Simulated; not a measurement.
## Sr4Br6O: 87Sr nuclear quadrupole resonance

Cell: a computed structure from the Materials Project (it need not be an observed phase), taken as it stands.

```
Sr Br O
1.0
     9.90882    0.00000    0.00000
    -4.95441    8.58129    0.00000
     0.00000    0.00000    7.60410
Sr Br O
8 12 2
Direct
  0.59870 0.79935 0.49789
  0.20065 0.79935 0.49789
  0.33333 0.66667 0.08482
  0.79935 0.59870 0.99789
  0.79935 0.20065 0.99789
  0.40130 0.20065 0.99789
  0.66667 0.33333 0.58482
  0.20065 0.40130 0.49789
  0.06884 0.53442 0.79343
  0.93116 0.46558 0.29343
  0.46558 0.93116 0.79343
  0.86143 0.72286 0.61284
  0.86143 0.13857 0.61284
  0.72286 0.86143 0.11284
  0.53442 0.46558 0.29343
  0.46558 0.53442 0.79343
  0.13857 0.86143 0.11284
  0.27714 0.13857 0.61284
  0.53442 0.06884 0.29343
  0.13857 0.27714 0.11284
  0.66667 0.33333 0.89797
  0.33333 0.66667 0.39797
```

Atom numbers follow the list; atoms alike are taken as one site, whose name carries the number of the first.

Computed with an electronic-structure code: DFT, r2SCAN, plane waves and PAW, scalar-relativistic, 500 eV cutoff, Γ-centred 3×3×3 k-points, Fermi–Dirac smearing 0.02 eV.

87Sr: I = 9/2, Q = 305.0 mb (year-2017 value). Static lattice, zero field.

Sites with a gradient: Sr1 (atoms 1, 2, 4, 5, 6, 8; 1 O at 2.40 Å, 7 Br at 3.12–3.41 Å); Sr3 (atoms 3, 7; 1 O at 2.38 Å, 6 Br at 3.17–3.35 Å; also 3 Br at 3.80 Å).

(1) The simulated spectrum has lines at 3.33, 3.36, 5.17, 6.71, 7.97, 10.1, 10.7, 13.4 MHz. Sort them into the sets that belong together, and say which site each set most likely comes from.

Results:

(1) For I = 9/2 and η = 0 the lines are |C_Q|/24 times 1, 2, 3 and 4; η shifts the lowest up most. Sr1: 3.33, 5.17, 7.97, 10.7 MHz (|C_Q| = 64.2 MHz, η = 0.18). Sr3: 3.36, 6.71, 10.1, 13.4 MHz (|C_Q| = 80.6 MHz, η = 0.00).

The sites follow from the calculation. An axis of threefold or higher order runs through Sr3, so V_zz lies along it and η is zero. At Sr1 V_zz points along its shortest bond, to O (within 3°). Like point charges on the first shell alone (each adding as 1/d³) would give the same order.

Without spin–orbit coupling (the program notes it for Sr) the gradients can shift by some per cent, and by up to a factor of two, as the program warns.

Timing: a run of the calculation behind this (22 atoms in its input) took 70 s on one thread of Intel Xeon 6975P-C (Granite Rapids). Launch command: `dft run input.yaml --threads 1 --pin off --max-ram 2560MiB --backend cpu --events-out ev --progress --plain --runs-dir out`. The host was shared, and the program was a development build.
